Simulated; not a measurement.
Level of theory: DFT PBE+D3(BJ), scalar-relativistic, plane waves, PAW. Settings: cutoff 420 eV, Γ-centred meshes spaced at most about 0.3 Å⁻¹, and about 0.25 Å⁻¹ or finer for metals (2π included), Gaussian smearing. No spin polarisation.

Temperature and zero-point effects are left out.

Two forms of BiSb were relaxed alike.

A.

```yaml
crystal:
  lattice:
    - [5.27751, 0.00000, 0.00000]
    - [-2.63875, 4.57046, 0.00000]
    - [0.00000, 0.00000, 3.25550]
  atoms:
    - { symbol: Sb, position: [0.00000, 0.00000, 0.00000] }
    - { symbol: Bi, position: [0.33333, 0.66667, 0.00000] }
```

B.

```yaml
crystal:
  lattice:
    - [2.21707, 1.28003, 3.79217]
    - [-2.21707, 1.28003, 3.79217]
    - [0.00000, -2.56006, 3.79217]
  atoms:
    - { symbol: Sb, position: [0.76341, 0.76341, 0.76341] }
    - { symbol: Bi, position: [0.23659, 0.23659, 0.23659] }
```

**Question.** Which is lower in energy, and by how much?

**Answer.** B is lower, by 244 meV/atom. A has space group P-6m2 (No. 187), 39.3 Å³/atom and no gap on its mesh; B has space group R3m (No. 160), 32.3 Å³/atom and a gap of 0.09 eV. Counting Sb atoms around Bi (those within 1.25 times the shortest such distance or 1.15 times the sum of covalent radii; a plus sign parts nearer from farther groups), A has Bi 3 and B has Bi 3+3. The denser one is the lower, and pressure would at first widen the difference. Origin: A, invented; B, reached from a Materials Project cell.

Spin–orbit coupling, which can matter for Bi and Sb, is left out. Kohn–Sham gaps at this level usually fall short of measured ones. The missing spin–orbit coupling can work the other way here. Cells relaxed within their symmetry can be saddle points.
